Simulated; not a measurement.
**Defect calculation, host CaF2**

Level of theory: DFT PBE, scalar-relativistic, plane waves, PAW. Run with 420 eV cutoff, 2×2×2 k-mesh, Gaussian smearing of 0.01 eV, collinear spin in charge +1, -1 alone.

Host crystal, relaxed:

```cif
data_structure
_symmetry_space_group_name_H-M 'P 1'
_symmetry_Int_Tables_number 1
_cell_length_a 3.8974
_cell_length_b 3.8974
_cell_length_c 3.8974
_cell_angle_alpha 60.000
_cell_angle_beta 60.000
_cell_angle_gamma 60.000
_cell_volume 41.86
loop_
_atom_site_label
_atom_site_type_symbol
_atom_site_fract_x
_atom_site_fract_y
_atom_site_fract_z
_atom_site_occupancy
Ca1 Ca 0.00000 0.00000 0.00000 1
F1 F 0.75000 0.75000 0.75000 1
F2 F 0.25000 0.25000 0.25000 1
```

Supercell of 24 atoms, rows in host cell vectors: -2 2 0; 0 2 0; 0 2 -2. Atoms relax at the host's cell from a start displaced at random by 0.05 Å near the defect, so other minima may exist. The cell is small, so energies carry finite-size errors of tenths of an eV. The host's Kohn–Sham gap is 7.14 eV. Atoms are taken from and returned to the elements' standard states. Charged cells are corrected for image charges with the computed static dielectric tensor (mean 8.7) and aligned with the host's potential at far atoms (alignment terms reach 0.41 eV; the program doubts the alignment in some charges, where it is up to 0.41 eV). No band-filling term is added, and the Fermi level counts from the host's valence band top.

The defect is a foreign atom on a Ca site at (0.000, 0.000, 0.000) of the host cell.

| charge | E_f at the valence band top (eV) | over the neutral state (eV) | moment (μB) | largest move (Å) | atoms near the site |
| --- | --- | --- | --- | --- | --- |
| +1 | 5.66 | 0.30 | 1.00 | 0.58 | 1 F at 2.01 Å, 3 F at 2.02 Å, 1 F at 2.13 Å, 1 F at 2.74 Å, 2 F at 2.75 Å |
| 0 | 5.36 | 0.00 | 0.00 | 0.36 | 1 F at 2.02 Å, 3 F at 2.03 Å, 2 F at 2.65 Å, 2 F at 2.67 Å |
| -1 | 11.19 | 5.83 | 1.00 | 0.15 | 1 F at 2.50 Å, 1 F at 2.51 Å, 2 F at 2.52 Å, 2 F at 2.53 Å, 1 F at 2.54 Å, 1 F at 2.55 Å |

Among the charges computed the stable one is 0 at the valence band top, changing to -1 at 5.83 eV. In charge +1 the extra carrier would gain by moving to a band edge of the host, so it isn't bound in the gap. In charge +1 the cell has partly filled bands: a level of the defect may be part filled, the carrier may sit in the host's bands, or levels may cross between the k points, so transitions that involve it are doubtful.

Task: Which element is it? Judge by the nearest distance in charge 0 and covalent radii.
A. Zn
B. Rb
C. Cs
D. O
E. Cl

Result: A. The nearest neighbour is F at 2.02 Å, and the summed covalent radii with F are 1.59 Å for Cl, 3.01 Å for Cs, 1.23 Å for O, 2.77 Å for Rb, 1.79 Å for Zn, so Zn fits best. Bonds can miss such sums by a tenth of an ångström or more.

Run times: 7 of the runs behind this needed 3.8 s to 4.9 min of wall time each (median 10 s), on 1 to 4 threads of Arm Neoverse V2 or Intel Xeon Platinum 8259CL (Skylake/Cascade Lake), where recorded. Of these: PBE single point, 4.6 s on 4 threads; PBE relaxation (3 runs), 34 s to 4.9 min each on 4 threads. Launch command of the longest: `dft run input.yaml --threads 4 --pin off --max-ram 10240MiB --backend cpu --events-out ev --progress --plain --runs-dir out`. This isn't a like-for-like benchmark. Some machines were shared, so the times are rough. The program was a development build.
